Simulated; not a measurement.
## ZrO2 with carbon replacing Zr, one structure, two calculations

Cell: a supercell of ZrO2 (space group Pca2_1) built from a structure deposited in the COD, with the ions relaxed around the defect (PBE).

```yaml
crystal:
  lattice:
    - [-5.26000, 5.06800, 5.07700]
    - [5.26000, -5.06800, 5.07700]
    - [5.26000, 5.06800, -5.07700]
  atoms:
    - { symbol: C, position: [0.84551, 0.80862, 0.92590] }
    - { symbol: Zr, position: [0.24890, 0.36338, 0.85091] }
    - { symbol: Zr, position: [0.23742, 0.85466, 0.34353] }
    - { symbol: Zr, position: [0.74539, 0.36132, 0.36232] }
    - { symbol: Zr, position: [0.26495, 0.14413, 0.14297] }
    - { symbol: Zr, position: [0.75745, 0.63728, 0.16106] }
    - { symbol: Zr, position: [0.75008, 0.13258, 0.65200] }
    - { symbol: Zr, position: [0.27609, 0.65544, 0.65711] }
    - { symbol: Zr, position: [0.50795, 0.61800, 0.37583] }
    - { symbol: Zr, position: [0.00002, 0.10819, 0.36947] }
    - { symbol: Zr, position: [0.01658, 0.59486, 0.86622] }
    - { symbol: Zr, position: [0.50880, 0.11149, 0.87093] }
    - { symbol: Zr, position: [0.48427, 0.38870, 0.61586] }
    - { symbol: Zr, position: [0.98473, 0.89633, 0.62756] }
    - { symbol: Zr, position: [0.98821, 0.39026, 0.13176] }
    - { symbol: Zr, position: [0.49369, 0.89442, 0.12658] }
    - { symbol: O, position: [0.89149, 0.76613, 0.80118] }
    - { symbol: O, position: [0.44200, 0.29726, 0.79975] }
    - { symbol: O, position: [0.39262, 0.75093, 0.26763] }
    - { symbol: O, position: [0.90417, 0.25204, 0.27574] }
    - { symbol: O, position: [0.21505, 0.36238, 0.20913] }
    - { symbol: O, position: [0.72656, 0.87397, 0.22314] }
    - { symbol: O, position: [0.73156, 0.38883, 0.70601] }
    - { symbol: O, position: [0.22230, 0.88244, 0.71186] }
    - { symbol: O, position: [0.48178, 0.51313, 0.10669] }
    - { symbol: O, position: [0.94815, 0.96987, 0.06399] }
    - { symbol: O, position: [0.98848, 0.52714, 0.60819] }
    - { symbol: O, position: [0.46913, 0.01749, 0.59472] }
    - { symbol: O, position: [0.70938, 0.67850, 0.91346] }
    - { symbol: O, position: [0.16215, 0.12938, 0.89357] }
    - { symbol: O, position: [0.16100, 0.63107, 0.39791] }
    - { symbol: O, position: [0.65892, 0.12644, 0.39810] }
    - { symbol: O, position: [0.22909, 0.38421, 0.61352] }
    - { symbol: O, position: [0.72171, 0.88142, 0.58523] }
    - { symbol: O, position: [0.73464, 0.38936, 0.13262] }
    - { symbol: O, position: [0.22215, 0.87826, 0.10075] }
    - { symbol: O, position: [0.51540, 0.36615, 0.37964] }
    - { symbol: O, position: [0.01531, 0.86544, 0.38534] }
    - { symbol: O, position: [0.02074, 0.36697, 0.88371] }
    - { symbol: O, position: [0.51186, 0.87809, 0.89203] }
    - { symbol: O, position: [0.25268, 0.13104, 0.38555] }
    - { symbol: O, position: [0.77089, 0.63354, 0.41083] }
    - { symbol: O, position: [0.75947, 0.15945, 0.89900] }
    - { symbol: O, position: [0.27716, 0.62850, 0.90225] }
    - { symbol: O, position: [0.46800, 0.60359, 0.58652] }
    - { symbol: O, position: [0.98841, 0.12297, 0.59954] }
    - { symbol: O, position: [0.97046, 0.61270, 0.09154] }
    - { symbol: O, position: [0.47924, 0.12365, 0.10088] }
```

Sites (sets of like atoms) are named by element and the number of their first atom in this list.

First run. Computed with an electronic-structure code: DFT, PBE, plane waves and PAW, scalar-relativistic, 420 eV cutoff, Γ-centred 3×3×3 k-points, Fermi–Dirac smearing 0.01 eV.

```csv
site,atom,V_zz (10²¹ V/m²),η
C,1,2.18,0.16
Zr4,4,-3.44,0.76
Zr12,12,4.93,0.63
Zr14,14,14.88,0.32
Zr16,16,-5.52,1.00
O17,17,12.83,0.93
O20,20,-2.31,0.72
O26,26,11.83,0.62
O29,29,12.76,0.69
O39,39,1.86,0.45
O40,40,-2.74,0.86
O41,41,-0.95,0.78
O44,44,1.53,0.80
O45,45,-3.45,0.47
```

Second run. The same atoms and settings, except that the functional is r2SCAN and the cutoff is 500 eV.

Question: What does the second run give?

Answer: 

```json
{"site": "C", "atom": "1", "V_zz": "2.70", "η": "0.15", "change of V_zz": "+0.52"}
{"site": "Zr4", "atom": "4", "V_zz": "-3.52", "η": "0.76", "change of V_zz": "-0.08"}
{"site": "Zr12", "atom": "12", "V_zz": "4.94", "η": "0.66", "change of V_zz": "+0.01"}
{"site": "Zr14", "atom": "14", "V_zz": "15.06", "η": "0.32", "change of V_zz": "+0.18"}
{"site": "Zr16", "atom": "16", "V_zz": "5.56", "η": "1.00", "change of V_zz": "–"}
{"site": "O17", "atom": "17", "V_zz": "13.37", "η": "0.90", "change of V_zz": "+0.54"}
{"site": "O20", "atom": "20", "V_zz": "-2.36", "η": "0.74", "change of V_zz": "-0.05"}
{"site": "O26", "atom": "26", "V_zz": "12.33", "η": "0.62", "change of V_zz": "+0.50"}
{"site": "O29", "atom": "29", "V_zz": "13.40", "η": "0.68", "change of V_zz": "+0.64"}
{"site": "O39", "atom": "39", "V_zz": "1.96", "η": "0.51", "change of V_zz": "+0.10"}
{"site": "O40", "atom": "40", "V_zz": "-2.88", "η": "0.88", "change of V_zz": "-0.14"}
{"site": "O41", "atom": "41", "V_zz": "-1.04", "η": "0.90", "change of V_zz": "-0.09"}
{"site": "O44", "atom": "44", "V_zz": "1.68", "η": "0.79", "change of V_zz": "+0.15"}
{"site": "O45", "atom": "45", "V_zz": "-3.60", "η": "0.50", "change of V_zz": "-0.15"}
```

The largest change of V_zz along a kept axis is on O29, from 12.76 to 13.40. In per cent, |V_zz| changes by +24 on C, 0 to +2 on Zr, +2 to +10 on O (all sites that start above 0.5, bar those whose gradient vanishes or changes sign or whose main axis turns by over 40°). On Zr16 the largest principal value lies along another axis in the second run, so the two V_zz can't be compared directly. The table leaves out 34 of the 48 sites, with |V_zz| up to 12.60; their tensors move by 0.18 at most along any direction. The statements above cover all sites.

The defect repeats with the cell of 48 atoms, so it feels its images: sites between two images don't show the values beside a lone defect, and zeros or small values of η there can come from the images' arrangement. O and Zr carry a gradient in the pure host already, so the values there aren't the defect's effect alone. Without spin–orbit coupling (the program notes it for Zr) the gradients can shift by some per cent, and by up to a factor of two, as the program warns.
For the first run: The cell keeps the host's lattice, where the PBE pressure is 6 GPa.

Run times: of two timed runs behind this (inputs of 48 atoms), the shorter took 3 min of wall time and the longer 16 min, on 4 threads of Arm Neoverse V2. Launch command: `dft run input.yaml --threads 4 --pin off --max-ram 8192MiB --backend cpu --events-out ev --progress --plain --runs-dir out`. The machines were shared with other jobs. The program was a development build.
